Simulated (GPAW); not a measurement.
# CaZn2Sb2 (P-3m1) in GPAW: single point with PBE

Aim: the single point of CaZn2Sb2 with PBE.

All numbers are computed with GPAW 26.7.0; they aren't measurements. Logs are shortened: lines on timing, memory, paths and dates and some standing lists are left out, and cuts for length are marked. The log counts tension as positive stress, the text compression.

**1. Starting point**

Symmetry: P-3m1, No. 164, trigonal system. Conventional cell: a = 4.441 Å, b = 4.441 Å, c = 7.464 Å, α = 90.00°, β = 90.00°, γ = 120.00°. Sb (site symmetry 3m) is surrounded by 4 Zn at 2.70 to 2.79 Å. Zn (site symmetry 3m) has 4 Sb at 2.70 to 2.79 Å as nearest neighbours. Ca (site symmetry -3m) has 6 Sb at 3.20 Å as nearest neighbours.

**2. Single point, PBE**

run.py reads:

```python
from ase.dft.bandgap import bandgap
from ase.io import write
from ase.spacegroup import crystal
from ase.units import GPa
from gpaw import GPAW, PW

# Sb 2d
# Zn 2d
# Ca 1a
atoms = crystal(['Sb', 'Zn', 'Ca'],
                basis=[[0.6666666667, 0.3333333333, 0.7429],
                       [0.6666666667, 0.3333333333, 0.3693],
                       [0.0, 0.0, 0.0]],
                spacegroup=164, setting=1,  # P-3m1
                cellpar=[4.441, 4.441, 7.464, 90.0, 90.0, 120.0],
                primitive_cell=True)

calc = GPAW(mode=PW(600),
            xc='PBE',
            kpts={'size': (11, 11, 6), 'gamma': True},
            occupations={'name': 'fermi-dirac', 'width': 0.05},
            nbands=49,
            convergence={'density': 1e-05, 'energy': 1e-05},
            maxiter=80,
            txt='gpaw.txt')
atoms.calc = calc
energy = atoms.get_potential_energy()
forces = atoms.get_forces()
stress = atoms.get_stress()
calc.write('gs.gpw')
write('result.traj', atoms)
print(f'Energy: {energy:.6f} eV')
print('Forces (eV/A):')
print(forces.round(4))
print('Stress (GPa):', (stress / GPa).round(3))
print('Fermi level:', round(calc.get_fermi_level(), 4), 'eV')
print(f'Gap: {bandgap(calc)[0]:.4f} eV, direct: {bandgap(calc, direct=True)[0]:.4f} eV')
```

Potentials or basis: GPAW PAW data sets (gpaw-data 1.2.1), pw.

Command:

```console
$ OMP_NUM_THREADS=1 python run.py
```

gpaw.txt:

```text
__  _  _
 | _ |_)|_||  |
 |__||  | ||/\| - 26.7.0

Input parameters:
  mode=PW(ecut=600.0),
  convergence={'density': 1e-05, 'energy': 1e-05},
  kpts=MonkhorstPack(size=(11, 11, 6), gamma=True),
  maxiter=80,
  nbands=49,
  occupations=Occupations(name='fermi-dirac', width=0.05),
  xc=XC(name='PBE')

Diagonalizing LCAO Hamiltonian
Converting LCAO to pw mode

         Zn  Sb

         Sb  Zn

       Ca

Atoms  # Å, Bohr magnetons
|   | symbol |         x |        y |        z |    initial magnetic moments |
|---|--------|-----------|----------|----------|-----------------------------|
| 0 |     Sb |  2.220500 | 1.282006 | 5.545006 | ( 0.0000,  0.0000,  0.0000) |
| 1 |     Sb | -0.000000 | 2.564013 | 1.918994 | ( 0.0000,  0.0000,  0.0000) |
| 2 |     Zn |  2.220500 | 1.282006 | 2.756455 | ( 0.0000,  0.0000,  0.0000) |
| 3 |     Zn | -0.000000 | 2.564013 | 4.707545 | ( 0.0000,  0.0000,  0.0000) |
| 4 |     Ca |  0.000000 | 0.000000 | 0.000000 | ( 0.0000,  0.0000,  0.0000) |

Unit cell  # Å
| periodic |         x |        y |        z |  lengths |     angles |
|----------|-----------|----------|----------|----------|------------|
|      yes |  4.441000 | 0.000000 | 0.000000 | 4.441000 |  90.000000 |
|      yes | -2.220500 | 3.846019 | 0.000000 | 4.441000 |  90.000000 |
|      yes |  0.000000 | 0.000000 | 7.464000 | 7.464000 | 120.000000 |

Number of symmetries: 12
Symmetry operations  # r_c * U_cc + t_c -> r_c
|    | kind |            matrix            |
|----|------|------------------------------|
|  0 |  σ   |  1, 1, 0,  0,-1, 0,  0, 0, 1 |
|  1 |  S6  |  1, 1, 0, -1, 0, 0,  0, 0,-1 |
|  2 |  E   |  1, 0, 0,  0, 1, 0,  0, 0, 1 |
|  3 |  C2  |  1, 0, 0, -1,-1, 0,  0, 0,-1 |
|  4 |  C2  |  0, 1, 0,  1, 0, 0,  0, 0,-1 |
|  5 |  C3  |  0, 1, 0, -1,-1, 0,  0, 0, 1 |
|  6 |  S6  |  0,-1, 0,  1, 1, 0,  0, 0,-1 |
|  7 |  σ   |  0,-1, 0, -1, 0, 0,  0, 0, 1 |
|  8 |  σ   | -1, 0, 0,  1, 1, 0,  0, 0, 1 |
|  9 |  i   | -1, 0, 0,  0,-1, 0,  0, 0,-1 |
| 10 |  C3  | -1,-1, 0,  1, 0, 0,  0, 0, 1 |
| 11 |  C2  | -1,-1, 0,  0, 1, 0,  0, 0,-1 |

BZ-sampling:
  Number of BZ points: 726
  Number of IBZ points: 84

  Monkhorst-Pack size: [11, 11, 6]
  Monkhorst-Pack shift: [0.0, 0.0, 0.08333333333333333]

K-points  # in reciprocal-cell coordinates
|     |                                coordinates |     weight |
|-----|--------------------------------------------|------------|
|   0 | (  0.00000000,   0.00000000,   0.00000000) | 0.00137741 |
|   1 | (  0.00000000,   0.00000000,   0.16666667) | 0.00275482 |
|   2 | (  0.00000000,   0.00000000,   0.33333333) | 0.00275482 |
|   3 | (  0.00000000,   0.00000000,   0.50000000) | 0.00137741 |
|   4 | (  0.09090909,   0.00000000,  -0.33333333) | 0.00826446 |
|   5 | (  0.09090909,   0.00000000,  -0.16666667) | 0.00826446 |
|   6 | (  0.09090909,   0.00000000,   0.00000000) | 0.00826446 |
|   7 | (  0.09090909,   0.00000000,   0.16666667) | 0.00826446 |
|   8 | (  0.09090909,   0.00000000,   0.33333333) | 0.00826446 |
|   9 | (  0.09090909,   0.00000000,   0.50000000) | 0.00826446 |
| ... |                                            |            |
|  83 | (  0.45454545,   0.45454545,   0.50000000) | 0.00826446 |

Plane wave coefficients: 4275
Cutoff: 600.0 eV

Spin-components: 1 (collinear spins)
Bands:           49
Projectors:      29
Spin-degeneracy: 2
Datatype:        complex128

Parallelization:
  kpt:    1
  domain: 1
  band:   1

Density:
  Valence electrons: 64.0
  Components: 1
  Grid points: [27 27 45]
  Charge: 0.0  # |e|

Potential:
  Grid points: [27 27 45]

species:
  Sb:
    name:    Antimony
    Z:       51.0
    valence: 15
    core:    36
    charge:  0.0  # [|e|]
    compensation charges:
      type: gauss
      rc: 0.36  # [Å]
      lmax: 2
    cutoffs:
      filter: 2.23  # [Å]
      core: 2.23  # [Å]
    projectors
    | kind |    occ | energy [eV] | rcut [Å] |
    |------|--------|-------------|----------|
    |   5s |  2.000 |     -12.815 |    1.154 |
    |   5p |  3.000 |      -4.830 |    1.233 |
    |   4d | 10.000 |     -33.514 |    1.196 |
    |    s |        |      14.396 |    1.154 |
    |    p |        |      22.381 |    1.233 |
    |    d |        |      -6.303 |    1.196 |

    Using partial waves for Sb as LCAO basis

  Zn:
    name:    Zinc
    Z:       30.0
    valence: 12
    core:    18
    charge:  0.0  # [|e|]
    compensation charges:
      type: gauss
      rc: 0.37  # [Å]
      lmax: 2
    cutoffs:
      filter: 2.14  # [Å]
      core: 2.28  # [Å]
    projectors
    | kind |    occ | energy [eV] | rcut [Å] |
    |------|--------|-------------|----------|
    |   4s |  2.000 |      -5.977 |    1.286 |
    |   4p |  0.000 |      -1.117 |    1.270 |
    |   3d | 10.000 |     -10.142 |    1.180 |
    |    s |        |      21.234 |    1.286 |
    |    p |        |      26.095 |    1.270 |
    |    d |        |      17.070 |    1.180 |

    Using partial waves for Zn as LCAO basis

  Ca:
    name:    Calcium
    Z:       20.0
    valence: 10
    core:    10
    charge:  0.0  # [|e|]
    compensation charges:
      type: gauss
      rc: 0.37  # [Å]
      lmax: 2
    cutoffs:
      filter: 2.10  # [Å]
      core: 1.17  # [Å]
    projectors
    | kind |    occ | energy [eV] | rcut [Å] |
    |------|--------|-------------|----------|
    |   3s |  2.000 |     -47.086 |    1.175 |
    |   4s |  2.000 |      -3.766 |    1.175 |
    |   3p |  6.000 |     -28.008 |    1.154 |
    |    p |        |      -0.797 |    1.154 |
    |    d |        |       0.000 |    0.937 |

    Using partial waves for Ca as LCAO basis

Reference energy: -468796.639034  # eV

eigensolver:
  PPCG
  Converge bands: occupied
  niter=2

density mixing:
  MSR1-Mixer
  Pratt-step length: 0.05
  Maximum mixing coefficient: 0.75
  Old densities: 10
  SVD Regularization: 0.005
  Good broyden scale: 1.0
  Trust region scale: 1.0
  Backstep threshold: 4.0
  History deletion threshold: 6.0
  Fourier metric: weight=20.0, sigma=0.015

occupation numbers:
  Fermi-Dirac:
    width: 0.0500  # eV

poisson solver:
  ecut: 4800.0  # eV

xc functional:
  name: PBE with 2 nearest neighbor stencil

convergence criteria:
- Maximum integral of absolute [dens]ity change: 1e-05 electrons / valence electron
- Maximum [total energy] change in last 3 cyles: 1e-05 eV / valence electron
- Maximum integral of absolute [eigenst]ate change: 4e-08 eV^2 / valence electron
maximum number of iterations: 80

SCF iterations
|iter     | |      energy | eigst |  dens |
|---------|-|-------------|-------|-------|
|iter:   1| |  -15.235719 | +0.89 |       |
|iter:   2| |  -15.737394 | -0.20 | -1.39 |
|iter:   3| |  -17.124851 | -0.32 | -1.43 |
|iter:   4| |  -15.484535 | -0.77 | -1.50 |
|iter:   5| |  -15.492398 | -2.51 | -1.85 |
|iter:   6| |  -15.497664 | -3.26 | -2.22 |
|iter:   7| |  -15.498892 | -3.81 | -2.69 |
|iter:   8| |  -15.498996 | -4.91 | -3.29 |
|iter:   9| |  -15.498991c| -5.77 | -3.92 |
|iter:  10| |  -15.498991c| -6.75 | -4.53 |
|iter:  11| |  -15.498991c| -7.68c| -5.17c|

Converged in 11 steps
Energy contributions relative to reference atoms: (reference = -468796.639034)

Energy contributions:
  Kinetic:           5.196236
  Coulomb:          -0.115750
  Zero:             -0.187310
  External:          0.000000
  Xc:              -20.391351
  Entropy:          -0.001632
  Spinorbit:         0.000000
  ----------------------------
  Free energy:     -15.499807
  Extrapolated:    -15.498991

dipole moment: (-7.333700, -12.702340, -24.651535)  # |e|*Ang

Fermi level: 5.852
Eigenvalues  # (at kpt = [0.000, 0.000, 0.000])
| band index |      eig [eV] | occ [0-2] |
|------------|---------------|-----------|
|          0 |       -35.819 |     2.000 |
|        ... |               |           |
|         22 |        -1.563 |     2.000 |
|         23 |        -1.535 |     2.000 |
|         24 |        -1.482 |     2.000 |
|         25 |        -1.482 |     2.000 |
|         26 |         0.601 |     2.000 |
|         27 |         4.530 |     2.000 |
[... 8 lines left out ...]
|         36 |         7.916 |     0.000 |
|         37 |         8.571 |     0.000 |
|        ... |               |           |
|         48 |        14.478 |     0.000 |

No gap
No difference between direct/indirect transitions

Forces  # eV/Ang
|        x |        y |        z |
|----------|----------|----------|
|  0.00000 | -0.00000 |  0.02318 |  # Sb   0
| -0.00000 |  0.00000 | -0.02318 |  # Sb   1
|  0.00000 |  0.00000 | -0.01742 |  # Zn   2
|  0.00000 |  0.00000 |  0.01742 |  # Zn   3
|  0.00000 |  0.00000 |  0.00000 |  # Ca   4

Stress tensor  # eV/Ang^3
|         x |         y |         z |
|-----------|-----------|-----------|
| -0.007719 |  0.000000 |  0.000000 |
|  0.000000 | -0.007719 |  0.000000 |
|  0.000000 |  0.000000 | -0.004861 |

# Writing to gs.gpw (mode='')
```

It took 8.4 min on 1 thread of AMD EPYC 7R43 (Zen 3), shared host; peak memory 0.57 GiB.

What came out:

```
Free energy            : -15.4998 eV
Pressure               : 1.1 GPa
Largest force          : 0.023 eV/Å
Band gap on the k mesh : none (metal or under the smearing width)
```

Forces on the atoms (eV/Å):
```
Sb   0.000  0.000  0.023
Sb   0.000  0.000 -0.023
Zn   0.000  0.000 -0.017
Zn   0.000  0.000  0.017
Ca   0.000  0.000  0.000
```

The run has no spin-orbit coupling, so splittings on Sb are missing.
